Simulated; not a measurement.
The system is TaW.

```xyz
2
Lattice="1.6141 -2.3070 0.0000 1.6141 2.3070 0.0000 0.0000 0.0000 4.5214" Properties=species:S:1:pos:R:3 pbc="T T T"
W     1.6141    0.0000    2.2607
Ta    0.0000    0.0000    0.0000
```

The cell comes from a database or a generator and needn't be the stable form of this composition.

Base run:

```yaml
Program: an electronic-structure code
Functional: PBEsol
Potentials_or_basis: all-electron LAPW, non-relativistic
Cutoff: 274 eV
Density_cutoff: 1097 eV
Basis_error_allowed: 0.001 eV/atom
k_mesh: 10 × 10 × 6
Occupations: fermi-dirac, width 0.05 eV
Spin: no spin polarisation
```

Its results: pressure 7.2 GPa.

**Question.** The run is repeated on the same cell with these changes: potentials or basis from all-electron LAPW, non-relativistic to all-electron PAW datasets made for the crystal. What comes out?

**Answer.** Pressure -5.0 GPa.

Caveats: relativity is left out, which matters for the heavier elements (some runs).

Not every run made on this cell is shown here.

Time and hardware: of two timed runs behind this (PBEsol band structure; inputs of 2 atoms), the shorter took 2.5 min of wall time and the longer 2.8 min, on one thread of Intel Xeon at 2.5 GHz (Skylake/Cascade Lake). The hosts were shared, and the program was a development build.
